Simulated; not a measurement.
Debugging a check of forces and pressure against finite differences of InPt3 (distorted cell) (the DFT code, driven from Python).

Script `run_fdcheck.py`:
```python
"""Forces and pressure of InPt3 against finite differences of the energy, atoms off their sites."""

import dft as az
import numpy as np

VECTORS = np.array([
    [3.988, 0.0, 0.0],
    [0.0, 3.988, 0.0],
    [0.0, 0.0, 3.988],
])
SITES = [
    ("In", (0.99129, 0.00448, 0.98898)),
    ("Pt", (0.50166, 0.50033, 0.00508)),
    ("Pt", (0.99699, 0.49907, 0.49467)),
    ("Pt", (0.50047, 0.99068, 0.50215)),
]


def on_lattice(cell):
    crystal = az.Crystal(lattice=az.Lattice.of(cell))
    for symbol, position in SITES:
        crystal = crystal.atom(symbol, position)
    return crystal

def solve(crystal):
    return (
        crystal.calculation()
        .functional(az.Functional.LDA)
        .occupations("Fermi-Dirac", width=0.05)
        .charge(3)
        .scf(max_iterations=90)
        .basis(540, xc_grid=2)
        .kpoints(4, 4, 4)
        .scf(tolerance=1e-09)
        .forces()
        .stress()  # GPa
        .run(threads=1)
    ).report


centre = solve(on_lattice(VECTORS))
start = on_lattice(VECTORS)
# central difference: F = -(E(+h) - E(-h)) / 2h
print(f"force on atom 0 along z: analytic {centre['forces_ev_ang'][0][2]:.4f} eV/A")
for h in (0.004, 0.016):
    shift = np.eye(3)[2] * h @ np.linalg.inv(VECTORS)
    plus, minus = (solve(start.move(0, to=np.array(SITES[0][1]) + sign * shift))["lagrangian_ev"] for sign in (1, -1))
    print(f"  step {h} A: numerical {-(plus - minus) / (2 * h):.4f} eV/A")
# P = -dF/dV; the difference feels the change of the plane-wave count with the cell
volume = abs(np.linalg.det(VECTORS))
larger, smaller = (solve(on_lattice(VECTORS * (1 + sign * 0.005) ** (1 / 3)))["lagrangian_ev"] for sign in (1, -1))
numerical = -(larger - smaller) / (0.01 * volume) * 160.21766
print(f"pressure: analytic {np.trace(centre['stress_gpa']) / 3:.3f}, numerical {numerical:.3f} GPa")
```

```console
$ python run_fdcheck.py
DeckWarning: output.stress: scf.convergence.dr2_threshold = 1e-9 eV is looser than the 4e-10 eV advised for a printed stress (1e-10 eV for each atom of the cell: 4). What an SCF threshold leaves in a stress goes as its square root, and in the free energy as the threshold itself, and one threshold admits the most on a small cell: of the crystals measured, under no hybrid functional and no lock of the moments, on runs that ended without the residual-converged pass, on stresses that held no [...]
force on atom 0 along z: analytic 0.2891 eV/A
  step 0.004 A: numerical 0.2891 eV/A
  step 0.016 A: numerical 0.2892 eV/A
pressure: analytic -0.856, numerical -206.793 GPa
```
(Warnings from the package without file and line, shortened.)

No error stopped it. What is wrong with the input all the same?

The fault: the net charge is wrong for this system. The change:

```diff
--- before
+++ after
@@ -29,3 +29,2 @@
         .occupations("Fermi-Dirac", width=0.05)
-        .charge(3)
         .scf(max_iterations=90)
```

The mended script runs so:

```console
$ python run_fdcheck.py
DeckWarning: output.stress: scf.convergence.dr2_threshold = 1e-9 eV is looser than the 4e-10 eV advised for a printed stress (1e-10 eV for each atom of the cell: 4). What an SCF threshold leaves in a [...]
force on atom 0 along z: analytic 0.2394 eV/A
  step 0.004 A: numerical 0.2394 eV/A
  step 0.016 A: numerical 0.2395 eV/A
pressure: analytic -4.213, numerical -4.210 GPa
```
(Warnings from the package without file and line, shortened.)

For a metal this k-point mesh is coarse: on a finer one energies can move by several to tens of meV an atom and pressures by half a GPa or more, differences at one mesh by less. Pressure is positive in compression. Spin-orbit coupling, which matters for elements this heavy, is left out. The cell is a database structure, distorted on purpose. The central difference errs as the square of the step, so the shorter step is the fairer test; what remains comes from the finite grid and the SCF threshold. The whole script took 69 s on 1 thread of Arm Neoverse V1, with other jobs on the host, peak memory 0.44 GiB.
